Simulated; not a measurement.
**Li2H2SO5: ¹⁷O NMR of the central transition**

Cell: a computed structure from the Materials Project (it need not be an observed phase), taken as it stands.

```
Li H S O
1.0
     5.55589    0.00000    0.00000
     0.00000    4.90399    0.00000
    -2.43275    0.00000    7.90372
Li H S O
4 4 2 10
Direct
  0.43973 0.01058 0.60510
  0.30331 0.50097 0.99321
  0.56027 0.51058 0.39490
  0.69669 0.00097 0.00679
  0.00494 0.36653 0.44037
  0.96971 0.61452 0.30954
  0.99506 0.86653 0.55963
  0.03029 0.11452 0.69046
  0.70668 0.49737 0.79151
  0.29332 0.99737 0.20849
  0.56480 0.38742 0.62161
  0.43521 0.88742 0.37839
  0.08711 0.03698 0.59818
  0.39901 0.87608 0.07802
  0.67314 0.79971 0.79031
  0.32686 0.29971 0.20969
  0.60099 0.37608 0.92198
  0.91289 0.53698 0.40182
  0.97639 0.42465 0.82861
  0.02361 0.92465 0.17139
```

Atom numbers follow the list; atoms alike are taken as one site, whose name carries the number of the first.

All values are calculated (DFT, PBE, plane waves and PAW, scalar-relativistic, 420 eV cutoff, Γ-centred 4×4×3 k-points, Fermi–Dirac smearing 0.02 eV), not measured.

¹⁷O has I = 5/2 and Q = -25.58 mb (Pyykkö 2018); at 9.4 T its Larmor frequency is ν₀ = 54.3 MHz. Only the quadrupole interaction is simulated: positions count from each site's isotropic chemical shift, and J coupling is left out, as are shift anisotropy and dipolar coupling, which fast spinning averages.

Question: Simulate the second-order pattern (fast magic-angle spinning, Gaussian broadening 0.8 kHz) of site O15 (1 S at 1.49 Å, 2 Li at 1.98–2.01 Å).

Answer: The calculation gives C_Q = -8.46 MHz and η = 0.09, so ν_Q = 1.27 MHz and the centre of gravity lies at -146 ppm (-7.93 kHz).

offset (kHz), height and a bar:
```
   -20.64          0 
   -20.01          2 
   -19.39          5 ##
   -18.76          6 ##
   -18.14          6 ##
   -17.51          7 ##
   -16.89          7 ##
   -16.26          7 ##
   -15.64          7 ##
   -15.01          7 ##
   -14.38          8 ##
   -13.76          8 ###
   -13.13         22 #######
   -12.51         63 ###################
   -11.88         86 ##########################
   -11.26         68 ####################
   -10.63         55 ################
   -10.01         49 ###############
    -9.38         47 ##############
    -8.75         45 ##############
    -8.13         45 #############
    -7.50         45 ##############
    -6.88         46 ##############
    -6.25         49 ###############
    -5.63         52 ################
    -5.00         58 #################
    -4.38         69 #####################
    -3.75         94 ############################
    -3.12        100 ##############################
    -2.50         56 #################
    -1.87         10 ###
    -1.25          0
```

At O15 V_zz points along its shortest bond, to S (within 2°).

The largest force is 0.3 eV/Å, so the atoms aren't at the calculated equilibrium and relaxing them would move these values.

The run behind this (20 atoms in its input) took 35 s (wall time) on one thread of Arm Neoverse V2. Command: `dft run input.yaml --threads 1 --pin off --max-ram 2560MiB --backend cpu --events-out ev --progress --plain --runs-dir out`. The host was shared, and the program was a development build.
